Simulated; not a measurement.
TiPd: how the free axis answers a strain

TiPd, P4/mmm, a = 2.792 Å, c = 3.834 Å. The structure is a Materials Project entry; whether it is the stable form wasn't checked. The program: PBEsol, PAW, 420 eV, Γ-centred 16×16×12 mesh on 2 atoms, Gaussian smearing 0.10 eV; no spin polarisation. Series: biaxial strain in the a-b plane, c and atoms relaxed; x is the strain in per cent. y is the change of c in per cent of 3.834 Å.

```
x (%) y (%)
 -6.0      ?
 -4.0   4.12
 -2.0   2.07
  0.0   0.00
  2.0  -2.10
  4.0  -4.42
  6.0  -7.50
```

Task: Fit y = c1 x + c2 x² to the other rows, say what c1 measures, and predict the missing y.

Result: Least squares on the rows shown. y = −1.091 x − 0.02140 x². With no stress along c, c1 = −2C13/C33 = -1.091. With a term in x³ added, the coefficient of x becomes -0.9943, 9 % less, which shows how far this figure hangs on the form. At x = -6.0 the fit asked for gives 5.78 %. The run gave 5.97 %, so the fit is 0.19 % too low, within twice the rms miss on the fitted rows (0.18 %).

Wall time of the runs with 2 atoms in the input, where recorded: PBEsol single point, 7.7 s; PBEsol cell relaxation (6 runs), 19 to 26 s each. They ran on one thread (processor not recorded). The times give a sense of scale, and aren't a controlled comparison. The program was a development build.
